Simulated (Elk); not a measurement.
Files that Elk wrote for Er, in atomic units. Computed with DFT, PBE, all-electron APW+lo, Dirac cores, scalar-relativistic bands in Elk 11.2.3 with local patches.

```xyz
1
Lattice="0.0000 2.4798 2.4798 2.4798 0.0000 2.4798 2.4798 2.4798 0.0000" Properties=species:S:1:pos:R:3 pbc="T T T"
Er    0.0000    0.0000    0.0000
```

Structure from Materials Project entry mp-10752 (possibly hypothetical), not relaxed further.

Numerical set-up: a Γ-centred 11×11×11 k mesh, Fermi–Dirac smearing of 0.0272 eV, R·Kmax = 8 on the mean sphere radius, lmax = 10, spin-polarised from start moments Er up, ending with a cell moment of 2.35 μB; no run of a second program bears this one out, and levels, gaps and moments can depend on Elk's basis and start.

Where the f shell is localised, expect the real compound to differ from this run without U.

LINENGY.OUT

```
Species : 1 (Er), atom : 1
 APW functions :
  l = 0, energy derivative = 0 :   0.1500000000    
  l = 1, energy derivative = 0 :   0.1500000000    
  l = 2, energy derivative = 0 :   0.1500000000    
  l = 3, energy derivative = 0 :   0.1500000000    
  l = 4, energy derivative = 0 :   0.1500000000    
  l = 5, energy derivative = 0 :   0.1500000000    
  l = 6, energy derivative = 0 :   0.1500000000    
  l = 7, energy derivative = 0 :   0.1500000000    
  l = 8, energy derivative = 0 :   0.1500000000    
  l = 9, energy derivative = 0 :   0.1500000000    
  l = 10, energy derivative = 0 :   0.1500000000    
 local-orbital functions :
  l.o. = 1, l = 0, energy derivative = 0 :   0.1500000000    
  l.o. = 1, l = 0, energy derivative = 1 :   0.1500000000    
  l.o. = 2, l = 1, energy derivative = 0 :   0.1500000000    
  l.o. = 2, l = 1, energy derivative = 1 :   0.1500000000    
  l.o. = 3, l = 2, energy derivative = 0 :   0.1500000000    
  l.o. = 3, l = 2, energy derivative = 1 :   0.1500000000    
  l.o. = 4, l = 3, energy derivative = 0 :   0.1500000000    
  l.o. = 4, l = 3, energy derivative = 1 :   0.1500000000    
  l.o. = 5, l = 3, energy derivative = 0 :   0.1500000000    
  l.o. = 5, l = 3, energy derivative = 0 :   0.1905968090    
  l.o. = 6, l = 0, energy derivative = 0 :   0.1500000000    
  l.o. = 6, l = 0, energy derivative = 0 :   -1.558882627    
  l.o. = 7, l = 1, energy derivative = 0 :   0.1500000000    
  l.o. = 7, l = 1, energy derivative = 0 :  -0.6058477850    
  l.o. = 8, l = 3, energy derivative = 0 :   0.1500000000    
  l.o. = 8, l = 3, energy derivative = 1 :   0.1500000000    
  l.o. = 8, l = 3, energy derivative = 2 :   0.1500000000
```

LSJ.OUT

```
Expectation values are computed only over the muffin-tin
Species : 1 (Er)
 atom : 1
  L :  -0.2896382868E-16 -0.1250905956E-16 -0.4441476551E-15
  S :    0.000000000       0.000000000       1.194914058    
  J :  -0.2896382868E-16 -0.1250905956E-16   1.194914058
```

EVALCORE.OUT

```
Species :    1 (Er), atom :    1
 n =  1, l =  0, k =  1 :   -2105.792570    
 n =  2, l =  0, k =  1 :   -353.3263274    
 n =  2, l =  1, k =  1 :   -336.4889657    
 n =  2, l =  1, k =  2 :   -302.7923033    
 n =  3, l =  0, k =  1 :   -78.95718181    
 n =  3, l =  1, k =  1 :   -71.57646330    
 n =  3, l =  1, k =  2 :   -64.49907461    
 n =  3, l =  2, k =  2 :   -51.89016963    
 n =  3, l =  2, k =  3 :   -50.34371656    
 n =  4, l =  0, k =  1 :   -15.34874400    
 n =  4, l =  1, k =  1 :   -12.39937210    
 n =  4, l =  1, k =  2 :   -10.80450138    
 n =  4, l =  2, k =  2 :   -5.953076104    
 n =  4, l =  2, k =  3 :   -5.662800618
```

(1) The reference level, the Fermi level, lies at 0.23080 Ha. How far below it, in eV, is the 1s level of the first atom?

Results:

(1) 57307.8 eV.

Time and hardware: the Elk run behind this needed 2.8 min of wall time on one thread (processor not recorded).
